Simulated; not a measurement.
## CsH: energy against volume and a worked fit

Symmetry: Fm-3m, No. 225, cubic system. Conventional cell: a = 6.376 Å, b = 6.376 Å, c = 6.376 Å, α = 90.00°, β = 90.00°, γ = 90.00°. Around Cs (site symmetry m-3m) lie 6 H at 3.19 Å. H (site symmetry m-3m) is surrounded by 6 Cs at 3.19 Å.

The cell was scaled at fixed shape and fractions and run with an electronic-structure code, all-electron LAPW, scalar-relativistic; PBEsol, k mesh 7 × 7 × 7 on the cell of 2 atoms, fermi-dirac occupations of 0.05 eV, no spin polarisation, no spin-orbit coupling. Energies are those that the program minimises, any entropy of the smearing included.

```csv
V (Å³/atom),energy over the lowest row (meV/atom)
30.4567,0.000
31.1047,?
31.7527,1.317
32.4007,3.101
33.0488,5.534
33.6968,8.557
34.3448,12.116
```

**Question.** Fit the third-order Birch-Murnaghan form, give V0, B0 and B′, and predict the energy left open.

**Answer.** With y = (V0/V)^(2/3), E = E0 + (9 V0 B0/16) [(y - 1)³ B′ + (y - 1)² (6 - 4y)]. Least squares through the rows shown give V0 = 30.5812 Å³/atom, E0 = -0.016 meV, B0 = 10.12 GPa (1 eV/Å³ = 160.218 GPa) and B′ = 3.82, with a largest miss of 0.003 meV. At V = 31.1047 the form with these constants gives 0.259 meV; the run gave 0.256 meV an atom.

Run time: the PBEsol equation of state behind this (2 atoms in its input) took 17 s on one thread of AMD EPYC 7R43 (Zen 3). The host was shared, so the time is rough. The program was a development build.
